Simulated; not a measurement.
CsSnBr₃: strain energy, fitted

CsSnBr₃, Pm-3m, a = 5.763 Å. The structure is a Materials Project entry; whether it is the stable form wasn't checked. The program: PBEsol, PAW, 420 eV, Γ-centred 6×6×6 mesh on 5 atoms, Gaussian smearing 0.02 eV; no spin polarisation. Series: biaxial strain in the a-b plane, c and atoms relaxed; x is the strain in per cent. y is the free energy over the unstrained cell, V0 = 38.276 Å³/atom.

```tsv
x (%)	y (meV/atom)
-6.0	?
-4.0	25.57
-2.0	6.03
0.0	0.00
2.0	4.93
4.0	18.77
6.0	39.61
```

Task: Fit y = c2 x² + c3 x³ to the other rows, turn c2 into a modulus, and predict the missing energy.

Result: Least squares on the rows shown. y = 1.3942 x² − 0.049647 x³. In eV per unit strain² c2 is 13.94; M is the biaxial modulus (E = M V0 ε²): 13.94 × 160.2 / (38.276) = 58 GPa. At x = -6.0 the fit asked for gives 60.91 meV/atom. The run gave 62.34 meV/atom, so the fit is 1.43 meV/atom too low, 2.3 % of the span of the series, against an rms of 0.21 meV/atom on the fitted rows. The row lies outside the fitted range. With a term in x⁴ added, a fit to the same known rows predicts 62.64 meV/atom, so most of the miss is curvature that the known rows already hold.

Symmetry holds off the tilts and polar distortions that many cubic perovskites undergo.

Timing: 11 of the runs behind this (inputs of 5 atoms) needed 7 s to 2.2 min of wall time each (median 97 s), on one thread of Arm Neoverse N1 or Intel Xeon Platinum 8488C (Sapphire Rapids). Of these: PBEsol single point, 7 s; PBEsol cell relaxation (6 runs), 97 s to 2.2 min each. Each time covers all that its run computed. The hosts were shared, so the times are rough. The program was a development build.
